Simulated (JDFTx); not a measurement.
# SiTe2 (P-3m1) in JDFTx: reference runs

Aim: a first look at SiTe2 with PBEsol, on the cell as given and on a disturbed one.

Everything below comes from runs of JDFTx 1.7.0 (patched build). Logs are shortened: lines on timing, memory, paths and dates and some standing lists are left out, and cuts for length are marked. The log counts tension as positive stress, the text compression.

### 1 The crystal as given

Symmetry: P-3m1, No. 164, trigonal system. The conventional cell has a = 3.800 Å, b = 3.800 Å, c = 7.079 Å, α = 90.00°, β = 90.00°, γ = 120.00°. Te (site symmetry 3m) is surrounded by 3 Si at 2.72 Å. Si (site symmetry -3m) is surrounded by 6 Te at 2.72 Å.

The cell comes from a database or a generator and needn't be the stable form of this composition.

### 2 Single point, PBEsol

Input file SiTe2.in:

```
lattice \
    7.1818481484    -3.5909240741     0.0000000000 \
    0.0000000000     6.2196629426     0.0000000000 \
    0.0000000000     0.0000000000    13.3775345086
coords-type Lattice
ion Te     0.6666666667     0.3333333333     0.2265916000 1
ion Te     0.3333333333     0.6666666667     0.7734084000 1
ion Si     0.0000000000     0.0000000000     0.0000000000 1

ion-species pseudo/Te.upf
ion-species pseudo/Si.upf
elec-cutoff 40 320
elec-ex-corr gga-PBEsol
kpoint-folding 8 8 4
elec-smearing Fermi 0.0018374661
elec-n-bands 25
electronic-SCF nIterations 100 energyDiffThreshold 1e-09
electronic-minimize nIterations 30 energyDiffThreshold 1e-7
converge-empty-states yes
forces-output-coords Cartesian

dump-name run.$VAR
dump End Ecomponents EigStats BandEigs Kpoints Forces Stress ElecDensity Dtot KEdensity
```

Potentials or basis: PseudoDojo-SR-PBEsol-0.4.1-standard with smoothed tails.

Launch:

```bash
> jdftx -c 1 -i SiTe2.in -o SiTe2.out
```

The log of the run:

```text
*************** JDFTx 1.7.0 (patched build) ***************

Input parsed successfully to the following command list (including defaults):
[... the input with its defaults ...]

---------- Setting up symmetries ----------

Found 24 point-group symmetries of the bravais lattice
Found 12 space-group symmetries with basis
Applied RMS atom displacement 3.38556e-10 bohrs to make symmetries exact.

---------- Initializing the Grid ----------
R =
[      7.18185     -3.59092            0  ]
[            0      6.21966            0  ]
[            0            0      13.3775  ]
unit cell volume = 597.557
G =
[    0.87487   0.505107         -0  ]
[          0    1.01021          0  ]
[          0         -0   0.469682  ]
Minimum fftbox size, Smin = [  60  60  108  ]
Chosen fftbox size, S = [  60  60  108  ]

---------- Initializing tighter grid for wavefunction operations ----------
R =
[      7.18185     -3.59092            0  ]
[            0      6.21966            0  ]
[            0            0      13.3775  ]
unit cell volume = 597.557
G =
[    0.87487   0.505107         -0  ]
[          0    1.01021          0  ]
[          0         -0   0.469682  ]
Minimum fftbox size, Smin = [  44  44  80  ]
Chosen fftbox size, S = [  48  48  80  ]

---------- Exchange Correlation functional ----------
Initalized PBEsol GGA exchange.
Initalized PBEsol GGA correlation.

---------- Setting up pseudopotentials ----------
Width of ionic core gaussian charges (only for fluid interactions / plotting) set to 0

Reading pseudopotential file 'pseudo/Te.upf':
  'Te' pseudopotential, 'PBESOL' functional
  Generated using ONCVPSP code by D. R. Hamann
  16 valence electrons, 3 orbitals, 6 projectors, 1001 radial grid points, with lMax = 2
    4D    l: 2   occupation: 10.0   eigenvalue: -1.528329
    5S    l: 0   occupation:  2.0   eigenvalue: -0.556831
    5P    l: 1   occupation:  4.0   eigenvalue: -0.219319
  Core radius for overlap checks: 2.04 bohrs.

Reading pseudopotential file 'pseudo/Si.upf':
  'Si' pseudopotential, 'PBESOL' functional
  Generated using ONCVPSP code by D. R. Hamann
  4 valence electrons, 2 orbitals, 6 projectors, 1001 radial grid points, with lMax = 2
    3S    l: 0   occupation:  2.0   eigenvalue: -0.395742
    3P    l: 1   occupation:  2.0   eigenvalue: -0.149099
  Core radius for overlap checks: 1.86 bohrs.

Initialized 2 species with 3 total atoms.

Folded 1 k-points by 8x8x4 to 256 k-points.

---------- Setting up k-points, bands, fillings ----------
Reduced to 35 k-points under symmetry.
Computing the number of bands and number of electrons
Calculating initial fillings.
nElectrons:  36.000000   nBands: 25   nStates: 35

----- Setting up reduced wavefunction bases (one per k-point) -----
average nbasis = 7220.332 , ideal nbasis = 7220.431

---------- Setting up ewald sum ----------
Optimum gaussian width for ewald sums = 2.798012 bohr.
Real space sum over 1183 unit cells with max indices [  6  6  3  ]
Reciprocal space sum over 2299 terms with max indices [  5  5  9  ]

---------- Allocating electronic variables ----------
Initializing wave functions:  linear combination of atomic orbitals
Note: number of bands (25) exceeds available atomic orbitals (22)
Te pseudo-atom occupations:   s ( 2 )  p ( 4 )  d ( 10 )
Si pseudo-atom occupations:   s ( 2 )  p ( 2 )
	FillingsUpdate:  mu: +0.304011873  nElectrons: 36.000000
LCAOMinimize: Iter:   0  F: -190.5425052242903803  |grad|_K:  1.577e-03  alpha:  1.000e+00
	FillingsUpdate:  mu: +0.303476729  nElectrons: 36.000000
LCAOMinimize: Iter:   1  F: -190.5508356223242572  |grad|_K:  1.501e-04  alpha:  3.034e-01  linmin: -2.934e-02  cgtest:  1.614e-02
	FillingsUpdate:  mu: +0.304282946  nElectrons: 36.000000
[... 4 lines of inner loops ...]
LCAOMinimize: Iter:   4  F: -190.5510302265656151  |grad|_K:  6.248e-07  alpha:  5.521e-01  linmin: -5.911e-04  cgtest: -6.751e-02
	FillingsUpdate:  mu: +0.304200438  nElectrons: 36.000000
LCAOMinimize: Iter:   5  F: -190.5510302297742271  |grad|_K:  1.964e-07  alpha:  7.503e-01  linmin: -5.658e-04  cgtest: -1.268e-03
LCAOMinimize: Converged (|Delta F|<1.000000e-06 for 2 iters).

-------- Electronic minimization -----------
Will mix electronic density at each iteration.
	FillingsUpdate:  mu: +0.304200438  nElectrons: 36.000000
	FillingsUpdate:  mu: +0.283425705  nElectrons: 36.000000
SCF: Cycle:  0   F: -190.612907359643515   dF: -6.188e-02   |Residual|: 7.916e-02   |deigs|: 1.027e-01
	FillingsUpdate:  mu: +0.284380543  nElectrons: 36.000000
SCF: Cycle:  1   F: -190.653599564265221   dF: -4.069e-02   |Residual|: 3.339e-02   |deigs|: 8.572e-03
	FillingsUpdate:  mu: +0.286517465  nElectrons: 36.000000
SCF: Cycle:  2   F: -190.659506019432030   dF: -5.906e-03   |Residual|: 1.375e-02   |deigs|: 2.760e-03
	FillingsUpdate:  mu: +0.288039220  nElectrons: 36.000000
SCF: Cycle:  3   F: -190.659751739209867   dF: -2.457e-04   |Residual|: 3.199e-03   |deigs|: 1.524e-03
	FillingsUpdate:  mu: +0.288398659  nElectrons: 36.000000
SCF: Cycle:  4   F: -190.659806707419079   dF: -5.497e-05   |Residual|: 1.821e-03   |deigs|: 3.273e-04
	FillingsUpdate:  mu: +0.288641089  nElectrons: 36.000000
SCF: Cycle:  5   F: -190.659809005704602   dF: -2.298e-06   |Residual|: 4.507e-04   |deigs|: 3.945e-04
	FillingsUpdate:  mu: +0.288757628  nElectrons: 36.000000
SCF: Cycle:  6   F: -190.659810347196469   dF: -1.341e-06   |Residual|: 1.980e-04   |deigs|: 1.140e-04
	FillingsUpdate:  mu: +0.288755929  nElectrons: 36.000000
SCF: Cycle:  7   F: -190.659810480380145   dF: -1.332e-07   |Residual|: 4.675e-05   |deigs|: 1.786e-05
	FillingsUpdate:  mu: +0.288755414  nElectrons: 36.000000
SCF: Cycle:  8   F: -190.659810521074718   dF: -4.069e-08   |Residual|: 2.857e-05   |deigs|: 1.820e-05
	FillingsUpdate:  mu: +0.288752702  nElectrons: 36.000000
SCF: Cycle:  9   F: -190.659810536119153   dF: -1.504e-08   |Residual|: 1.123e-05   |deigs|: 1.254e-05
	FillingsUpdate:  mu: +0.288753523  nElectrons: 36.000000
SCF: Cycle: 10   F: -190.659810540665859   dF: -4.547e-09   |Residual|: 4.910e-06   |deigs|: 1.020e-05
	FillingsUpdate:  mu: +0.288753588  nElectrons: 36.000000
SCF: Cycle: 11   F: -190.659810542379375   dF: -1.714e-09   |Residual|: 2.042e-06   |deigs|: 7.634e-06
	FillingsUpdate:  mu: +0.288753528  nElectrons: 36.000000
SCF: Cycle: 12   F: -190.659810543063600   dF: -6.842e-10   |Residual|: 1.290e-06   |deigs|: 6.656e-06
	FillingsUpdate:  mu: +0.288753433  nElectrons: 36.000000
SCF: Cycle: 13   F: -190.659810543318429   dF: -2.548e-10   |Residual|: 3.724e-07   |deigs|: 7.315e-06
SCF: Converged (|Delta E|<1.000000e-09 for 2 iters).

Setting wave functions to eigenvectors of Hamiltonian
Converging empty states (this may take a while): |deigs|: 5.614e-05

# Stress tensor in Cartesian coordinates [Eh/a0^3]:
[  7.11088e-05            0            0  ]
[            0  7.11088e-05            0  ]
[            0            0  1.06457e-06  ]

# Ionic positions in lattice coordinates:
ion Te   0.666666666666667   0.333333333333333   0.226591600000000 1
ion Te   0.333333333333333   0.666666666666667   0.773408400000000 1
ion Si   0.000000000000000  -0.000000000000000   0.000000000000000 1

# Forces in Cartesian coordinates:
force Te   0.000000000000000   0.000000000000000   0.002043927926748 1
force Te  -0.000000000000000  -0.000000000000000  -0.002043927926748 1
force Si   0.000000000000000   0.000000000000000   0.000000000000000 1

# Energy components:
   Eewald =     -115.8008917627884955
       EH =       59.5407943243838744
     Eloc =     -163.7120869916158199
      Enl =      -58.6485474239318023
      Exc =      -50.2987325223011723
 Exc_core =       22.9276067103679431
       KE =      115.3324651653877595
-------------------------------------
     Etot =     -190.6593925004976882
       TS =        0.0004180428207532
-------------------------------------
        F =     -190.6598105433184287

IonicMinimize: Iter:   0  F: -190.659810543318429  |grad|_K:  9.635e-04
IonicMinimize: None of the convergence criteria satisfied after 0 iterations.

#--- Lowdin population analysis ---
# oxidation-state Te +0.084 +0.084
# oxidation-state Si +0.009

Dumping 'run.eigStats' ...
	eMin: -1.056302 at state 15 ( [ +0.000000 +0.500000 +0.000000 ] spin 0 )
	HOMO: +0.288431 at state 11 ( [ +0.000000 +0.375000 +0.000000 ] spin 0 )
	mu  : +0.288753
	LUMO: +0.289115 at state 7 ( [ +0.000000 +0.250000 +0.000000 ] spin 0 )
	eMax: +0.618305 at state 16 ( [ +0.000000 +0.500000 +0.250000 ] spin 0 )
	HOMO-LUMO gap: +0.000684
	Optical gap  : +0.028055 at state 10 ( [ +0.000000 +0.250000 -0.250000 ] spin 0 )
Done!
```

Run time: 4 min. Hardware: 1 thread of AMD EPYC 7R43 (Zen 3), shared host; peak memory 0.37 GiB.

What came out:

* Free energy: -5188.1177 eV
* Pressure: -1.4 GPa
* Largest force: 0.105 eV/Å
* Band gap on the k mesh: none (metal or under the smearing width)

Forces on the atoms (eV/Å):
```
Te   0.000  0.000  0.105
Te   0.000  0.000 -0.105
Si   0.000  0.000  0.000
```

Caveat: this functional lacks dispersion, which binds the layers, so the pressure and a relaxed spacing across them are unreliable. Spin-orbit coupling is left out, which matters for the levels of Te.

### 3 Single point, PBEsol (atoms moved at random, drawn with an rms of 0.05 Å)

SiTe2.in: that of step 2 with these lines changed.

```diff
@@ -5,5 +5,5 @@
 coords-type Lattice
-ion Te     0.6666666667     0.3333333333     0.2265916000 1
-ion Te     0.3333333333     0.6666666667     0.7734084000 1
-ion Si     0.0000000000     0.0000000000     0.0000000000 1
+ion Te     0.6856690000     0.3446050000     0.2295410000 1
+ion Te     0.3173730000     0.6601390000     0.7723520000 1
+ion Si     0.0031700000     0.0046700000    -0.0004470000 1
 
@@ -22,2 +22,2 @@
 dump-name run.$VAR
-dump End Ecomponents EigStats BandEigs Kpoints Forces Stress ElecDensity Dtot KEdensity
+dump End Ecomponents EigStats BandEigs Kpoints Forces Stress
```

Potentials or basis: PseudoDojo-SR-PBEsol-0.4.1-standard with smoothed tails.

Launch:

```bash
> jdftx -c 1 -i SiTe2.in -o SiTe2.out
```

Wall time 14 min (1 thread of AMD EPYC 7R43 (Zen 3), shared host); peak memory 1.2 GiB.

The run converged. Its results:

| Property | Result |
| --- | --- |
| Free energy | -5188.1073 eV |
| Pressure | -1.7 GPa |
| Largest force | 0.202 eV/Å |
| Band gap on the k mesh | none (metal or under the smearing width) |

Forces on the atoms (eV/Å):
```
Te  -0.153 -0.077 -0.068
Te   0.165  0.114 -0.020
Si  -0.012 -0.037  0.088
```

Stress tensor (GPa, compression positive):
```
-2.45 -0.39 -0.87
-0.39 -1.99 -0.52
-0.87 -0.52 -0.80
```

Levels at points of the mesh, in eV from the Fermi level:
| k point | band 15 | band 16 | band 17 | band 18 | band 19 | band 20 | band 21 | band 22 |
| --- | --- | --- | --- | --- | --- | --- | --- | --- |
| (0.00, 0.00, 0.00) | -0.80 | -0.39 | -0.08 | -0.06 | 0.85 | 2.89 | 3.27 | 3.48 |
| (0.00, 0.00, 0.50) | -0.81 | -0.42 | -0.02 | -0.01 | 1.68 | 2.75 | 3.09 | 3.35 |
| (0.00, 0.50, 0.00) | -3.33 | -2.76 | -1.72 | -0.51 | -0.12 | 2.78 | 3.79 | 4.18 |
| (0.00, 0.50, 0.50) | -2.81 | -2.62 | -1.25 | -0.78 | -0.54 | 2.63 | 3.50 | 3.85 |
| (0.50, 0.00, 0.00) | -3.12 | -2.85 | -1.98 | -0.51 | -0.18 | 2.74 | 4.03 | 4.18 |
| (0.50, 0.00, 0.50) | -2.80 | -2.57 | -1.30 | -0.78 | -0.68 | 2.55 | 3.56 | 3.73 |
| (0.50, 0.50, 0.00) | -3.33 | -2.76 | -1.72 | -0.51 | -0.12 | 2.78 | 3.80 | 4.18 |
| (0.50, 0.50, 0.50) | -2.81 | -2.62 | -1.25 | -0.78 | -0.54 | 2.63 | 3.50 | 3.84 |
